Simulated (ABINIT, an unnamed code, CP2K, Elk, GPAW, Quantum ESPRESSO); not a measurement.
# AgRh: programs and potentials compared

```
Ag Rh
1.0
     2.77759    0.00000    0.00000
    -1.38879    2.40546    0.00000
     0.00000    0.00000    4.80860
Ag Rh
1 1
Direct
  0.97271 0.99520 0.50345
  0.67133 0.31452 0.99114
```

The cell comes from a database or a generator and needn't be the stable form of this composition.

Atoms were shifted at random by some hundredths of an Å from the given cell, which wasn't relaxed again for these runs.

Alike in all runs: task single point; functional PBE; k mesh 11 × 11 × 6; occupations fermi-dirac, width 0.05 eV; no spin polarisation; no spin-orbit coupling. Pressure is positive in compression and, in plane waves, holds the error of the finite cutoff, which the unnamed code's Pulay term estimates and takes out.

```tsv
program and potentials	plane-wave cutoff (eV)	notes	pressure (GPa)	largest force (eV/Å)	energy over the undisturbed cell (meV/atom)
Elk, all-electron APW+lo, large basis	-	-	-	0.443	-
ABINIT, JTH PAW PBE v2.0	463	14 valence electrons an atom on average	-1.92	0.439	9.47
unnamed code, unnamed-code PAW (earlier soft set)	420	18 valence electrons an atom on average; Pulay term of +0.09 GPa included	-1.86	0.435	9.38
CP2K, POTENTIAL_UZH Ag GTH-PBE-q11, Rh GTH-PBE-q17; TZVP-MOLOPT-PBE-GTH basis	-	atomic basis; 14 valence electrons an atom on average	-1.40	0.447	9.66
GPAW, GPAW PAW data sets (gpaw-data 1.2.1)	600	16 valence electrons an atom on average	-1.27	0.435	-
unnamed code, all-electron LAPW, scalar-relativistic	-	-	-1.94	0.434	-
Quantum ESPRESSO, SSSP 1.3 efficiency PBE	816	18 valence electrons an atom on average	-2.31	0.434	9.37
```

Force on atom 1 (Ag), eV/Å:

```json
{"program and potentials": "Elk, all-electron APW+lo, large basis", "x": "0.113", "y": "-0.048", "z": "-0.426"}
{"program and potentials": "ABINIT, JTH PAW PBE v2.0", "x": "0.112", "y": "-0.046", "z": "-0.422"}
{"program and potentials": "unnamed code, unnamed-code PAW (earlier soft set)", "x": "0.111", "y": "-0.047", "z": "-0.418"}
{"program and potentials": "CP2K, POTENTIAL_UZH Ag GTH-PBE-q11, Rh GTH-PBE-q17; TZVP-MOLOPT-PBE-GTH basis", "x": "0.116", "y": "-0.049", "z": "-0.427"}
{"program and potentials": "GPAW, GPAW PAW data sets (gpaw-data 1.2.1)", "x": "0.108", "y": "-0.046", "z": "-0.419"}
{"program and potentials": "unnamed code, all-electron LAPW, scalar-relativistic", "x": "0.111", "y": "-0.047", "z": "-0.417"}
{"program and potentials": "Quantum ESPRESSO, SSSP 1.3 efficiency PBE", "x": "0.111", "y": "-0.047", "z": "-0.417"}
```

The pressure spans -2.31 (Quantum ESPRESSO, SSSP 1.3 efficiency PBE) to -1.27 GPa (GPAW, GPAW PAW data sets (gpaw-data 1.2.1)), with all-electron results at -1.94. Rows in atomic bases carry the error of their basis and grid, which can be large.

The functional is the same throughout but for its coding, so the spread measures potentials, basis and numerics; runs on potential files found faulty are left out.

Wall times with 2 atoms in the input: PBE single point in the unnamed code (2 runs), 12 s to 7.2 min each on one thread. The times give a sense of scale. The hosts were shared, so the times are rough. The unnamed code was a development build. Quantum ESPRESSO was version 7.5.
